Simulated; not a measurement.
# GdCoSi (P4/nmm): a vacancy on Gd, part 2 of 2

What happens around a vacancy on Gd in GdCoSi (P4/nmm)? The defect sits in a supercell of 24 host atoms, whose cell is held.

DFT PBE, scalar-relativistic, plane waves, PAW. Earlier steps stand in the parts before.

## (4) The log goes on: V_Gd, charge +0, atoms relaxed at the host's cell

Output, continued (excerpt; [...] marks lines left out):

```text
SCF iter  10: F=—  HF=-111435.721915 eV  |F-HF|=—  |Δ(HF+E_count)|=   1.12e-5  Δρ=7.41e-5 (↑5.12e-5 ↓7.41e-5)  dr2=4.96e-5  dr2_m=6.25e-6  M=50.474 μB ∫|m|=51.275 μB  β_m=0.75  ethr=7.20e-9  ⟨swp⟩=18.8  Hψ=25955  notcnv=0
[...]
relax step   2: F+E_penalty+E_count = -111435.72189569 eV  Δ(F+E_penalty+E_count) = -6.283e-2 eV  max|allowed force component| = 3.013e-1 eV/Å  Δτ_max = 0.0720 Å  (14 SCF iters, dr2 threshold 2.12e-5 eV, accepted)
[...]
relax step   5: F+E_penalty+E_count = -111435.74982721 eV  Δ(F+E_penalty+E_count) = -2.843e-3 eV  max|allowed force component| = 1.963e-3 eV/Å  Δτ_max = 0.0134 Å  (10 SCF iters, dr2 threshold 1.47e-6 eV, accepted)
[...]
relax step   6: F+E_penalty+E_count = -111435.74982763 eV  Δ(F+E_penalty+E_count) = -4.162e-7 eV  max|allowed force component| = 1.880e-3 eV/Å  Δτ_max = 0.0000 Å  (5 SCF iters, accepted)
SCF converged after 5 iterations
Magnetization: 50.4563 μB (172.2282 up, 121.7718 down)
Absolute magnetization: 51.3302 μB (∫|ρ↑−ρ↓|, with the PAW one-centre terms)
Spin contamination: 0.2751 ħ² per cell (⟨S²⟩ above its minimum at these occupations)
[...]
Free energy (F): -111435.749828 eV
[...]
E sigma→0 (E₀):  -111435.740220 eV
Entropy (-TS):   -0.019215 eV (-0.835 meV/atom)
Fermi energy:    12.959727 eV
[...]
--- Forces (eV/Å), atoms counted from 1 ---
  atom   1  Co     0.00000000     0.00059682     0.00154885
  atom   2  Co     0.00000000    -0.00059682     0.00154885
  atom   3  Co     0.00000000    -0.00049030     0.00015313
  atom   4  Co     0.00000000     0.00049030     0.00015313
  atom   5  Co    -0.00049030    -0.00000000     0.00015313
  atom   6  Co     0.00059682     0.00000000     0.00154885
  atom   7  Co     0.00049030     0.00000000     0.00015313
  atom   8  Co    -0.00059682     0.00000000     0.00154885
[...]
--- Band table (eV; the first three rows and the last of 12) ---
[...]
```

## (5) The output, continued: V_Gd, charge +0, atoms relaxed at the host's cell

Output, continued (excerpt; [...] marks lines left out):

```text
[...]
--- Relaxed structure (6 steps of the walk, 6 accepted, 0 SCFs on fresh bases) ---
  F+E_penalty+E_count = -111435.74982763 eV   max|allowed force component| = 1.880e-3 eV/Å
  atoms:
    - { symbol: Co, position: [0.49936584837776743, 0.4953072223002982, -0.0012683032444651843] }
    - { symbol: Co, position: [0.49936584837776743, 0.0034244744552366403, -0.0012683032444651841] }
    - { symbol: Co, position: [0.0014969376094526585, 0.4997499332703593, 0.002993875218905246] }
    - { symbol: Co, position: [0.0014969376094526585, 0.0032439419485459026, 0.002993875218905246] }
    - { symbol: Co, position: [0.7497499332703592, 0.7514969376094525, 0.002993875218905246] }
    - { symbol: Co, position: [0.7453072223002981, 0.2493658483777674, -0.0012683032444651841] }
    - { symbol: Co, position: [0.25324394194854594, 0.7514969376094525, 0.0029938752189052455] }
[...]
    - { symbol: Si, position: [0.8375816160802597, 0.09576374611892076, 0.18334536219918038] }
--- Löwdin populations: 23 sites ---
  site symbol       q [e]    m [muB]
     0     Co     16.5420     0.0012
     1     Co     16.5420     0.0012
     2     Co     16.5405    -0.0244
     3     Co     16.5405    -0.0244
     4     Co     16.5405    -0.0244
     5     Co     16.5420     0.0012
     6     Co     16.5405    -0.0244
     7     Co     16.5420     0.0012
     8     Gd     17.9111     7.2680
     9     Gd     17.9111     7.2680
    10     Gd     17.8769     7.1957
    11     Gd     17.7966     7.2571
    12     Gd     17.7966     7.2571
    13     Gd     17.7966     7.2571
    14     Gd     17.7966     7.2571
    15     Si      4.3294    -0.0264
    16     Si      4.3957    -0.0551
    17     Si      4.3407    -0.0302
    18     Si      4.3294    -0.0264
    19     Si      4.3427    -0.0259
    20     Si      4.3427    -0.0259
    21     Si      4.3427    -0.0259
    22     Si      4.3427    -0.0259
  spilling = 0.006866 (of n_electrons = 294.000000)
```

Wall time 4.1 min (8 threads of Arm Neoverse V1, shared host); peak memory 3.8 GiB.

Relaxation path:

```csv
step,energy from step 1 (eV/cell),largest force component (eV/Å)
1,0.0000,0.5820
2,-0.0628,0.3013
3,-0.0870,0.1022
4,-0.0879,0.1131
5,-0.0908,0.0020
6,-0.0908,0.0019
```

Step 1 is the start. Step 6 solves the same geometry again.

The atom that moved most is Si18, by 0.11 Å.

Result: free energy -111435.750 eV, no gap on the mesh, cell moment 50.46 μB.

Density in a lattice plane of the grid's cell (edges 7.89 and 7.89 Å, at 0.003 of the third edge), which holds Co.

Ten even steps from ' ' (0.14 e/Å³) to '@' (54.61 e/Å³):
```
::..                    ..                      
                                                
                                                
          ..::..                  ..::..        
          --@@==                  ==@@--        
          ..::..                  ..::..        
                                                
                                                
::..                    ::..                  ..
@@==                  --@@==                  --
::..                  ..::..                  ..
                                                
                                                
            ::..                  ..::..        
          --@@==                  ==@@--        
            ::..                  ..::          
                                                
                                                
::..                  ..--..                  ..
@@==                  --@@==                  --
```
Columns run along the first of these edges and rows up along the second, over one cell in 24 and 20 even steps from the bottom left corner. Atoms in the plane (fractional): Co at (0.50, 0.50), Co at (0.50, 0.00), Co at (0.00, 0.50), Co at (0.00, 0.00), Co at (0.75, 0.75), Co at (0.75, 0.25), Co at (0.25, 0.75), Co at (0.25, 0.25).

ELF in the same plane.

Values, 12 rows by 12 columns:
```
0.34 0.14 0.40 0.34 0.40 0.15 0.32 0.14 0.40 0.34 0.40 0.15
0.41 0.44 0.14 0.39 0.14 0.40 0.38 0.40 0.14 0.39 0.14 0.43
0.51 0.41 0.34 0.98 0.41 0.35 0.46 0.36 0.38 0.98 0.37 0.40
0.40 0.43 0.15 0.36 0.14 0.40 0.37 0.40 0.14 0.36 0.14 0.44
0.37 0.14 0.40 0.36 0.40 0.14 0.35 0.14 0.40 0.36 0.40 0.14
0.98 0.39 0.34 0.46 0.37 0.36 0.98 0.39 0.36 0.46 0.35 0.36
0.38 0.14 0.40 0.36 0.41 0.16 0.41 0.15 0.41 0.36 0.40 0.14
0.36 0.40 0.14 0.38 0.15 0.37 0.30 0.37 0.15 0.39 0.14 0.40
0.46 0.38 0.32 0.98 0.44 0.29 0.40 0.30 0.41 0.98 0.35 0.37
0.35 0.40 0.15 0.36 0.15 0.38 0.29 0.37 0.16 0.36 0.14 0.40
0.41 0.14 0.40 0.37 0.42 0.15 0.44 0.15 0.41 0.37 0.40 0.14
0.98 0.39 0.34 0.46 0.37 0.36 0.98 0.38 0.36 0.46 0.36 0.36
```
Columns run along the first of these edges and rows up along the second, over one cell in 12 and 12 even steps from the bottom left corner. Atoms in the plane (fractional): Co at (0.50, 0.50), Co at (0.50, 0.00), Co at (0.00, 0.50), Co at (0.00, 0.00), Co at (0.75, 0.75), Co at (0.75, 0.25), Co at (0.25, 0.75), Co at (0.25, 0.25).

Both are smooth fields of the valence electrons: close to the nuclei they are not physical.

Spin density (up less down) in a lattice plane of the grid's cell (edges 7.89 and 7.89 Å, at 0.003 of the third edge), which holds Co.

Ten even steps from ' ' (-0.09 e/Å³) to '@' (0.02 e/Å³):
```
**##%%##############%%######%%##################
################################################
################################################
############**######################**##########
##########++  ==##################++  ==########
################################################
################################################
################################################
**##%%##############%%%%####%%##############%%##
  ++##############%%@@@@@@@@@@%%##############**
**##################%%######%%##################
########################%%######################
##########%%%%%%########%%########%%%%%%########
##########%%@@%%##################%%@@%%########
##########%%%%%%##%%##########%%##%%@@%%########
##########%%@@%%##################%%@@%%########
##########%%%%%%########%%########%%%%%%########
########################%%######################
++##################%%##%%##%%##################
  ++##############%%@@@@%%@@@@%%##############**
```
Columns run along the first of these edges and rows up along the second, over one cell in 24 and 20 even steps from the bottom left corner. Atoms in the plane (fractional): Co at (0.50, 0.50), Co at (0.50, 0.00), Co at (0.00, 0.50), Co at (0.00, 0.00), Co at (0.75, 0.75), Co at (0.75, 0.25), Co at (0.25, 0.75), Co at (0.25, 0.25).

The highest ELF values outside the cores: 0.89 beside Si, off the lines to its neighbours, 1.0 Å from Si; 0.73 on the Si–Co line, 1.0 Å from Si.

ELF in the plane through atom 3 (Co) and two of its nearest Si neighbours, 7.2 Å on a side, that atom in the middle and its first bond to the right.

Ten even steps from ' ' (0.01) to '@' (0.98):
```
##**++==----==++**##**==::..          ........    
++==--====++**##%%%%%%%%##==--::........          
::....::==**########%%%%%%**++--::....            
****==::--****==----++####**==::............      
@@@@##--::++++::------**##**==::::..::::--==--::..
##%%++::::++++--::--++####++==------==****####**==
..::....::==++++++****++==----==++**####%%%%%%%%**
::::::::..::--====--::::::....--++######%%%%%%%%##
::......    ..::::..::++##++::::++**++----++##%%##
::==****++::  ..::..==@@@@@@==::==**----==--**##**
++%%%%%%%%##--..::..::++##++::::==++==::::==**##**
##%%++::##%%++..::::....::....::==++++++****++==--
**%%##**%%%%==..::------::::::::::--==++==--::::..
--**##%%##++....::----::......    ..::::::..==##**
....::--::..  ..::......--++**++--....::..::##@@@@
==::..    ....::..  ..==##%%%%%%##==....::::==####
%%**==--::::--::..  ::**%%**..**%%**::..--::....::
%%##++--::::--::..  ..++%%##**##%%++....------::::
##**++--::::::--::..  ::++##%%%%**--....----::....
```
Atoms in the plane (Å from the middle): Si (2.3, 0.0), Si (-1.1, 2.1), Co (0.0, 0.0), Co (-3.4, 2.0), Gd (-2.8, -0.9), Gd (0.6, -2.9), Co (3.4, -2.0).

## (6) The neighbours

| state | neighbours of the first change | largest move from the ideal sites (Å) | cell moment (μB) | gap on the mesh (eV) |
| --- | --- | --- | --- | --- |
| ideal sites | 4 Si at 2.95, 4 Co at 2.96, 1 Si at 3.40, 1 Si at 3.46 Å |  | 57.68 |  |
| charge 0 | 4 Si at 2.90, 4 Co at 2.94, 1 Si at 3.51, 1 Si at 3.52 Å | 0.12 | 50.46 | none |

## (7) Results

This closing draws on all 2 parts.

| quantity | value |
| --- | --- |
| formation energy, neutral | 3.01 eV |
| largest move, neutral | 0.12 Å |

**Reading.** With atoms taken from and given to the elements' standard states, the neutral defect costs 3.01 eV; that is one limit of the chemical potentials, and it holds no correction for gases. In the neutral cell the nearest neighbours hardly move on average. A cell of 24 atoms is small: the defect feels its images, and no test of size was made. No Hubbard term acts on the 4f shell of Gd, so its valence, moment and levels hold for this functional alone. The electronic state reached may lie above the lowest one, which would shift these energies. Spin–orbit coupling is left out.
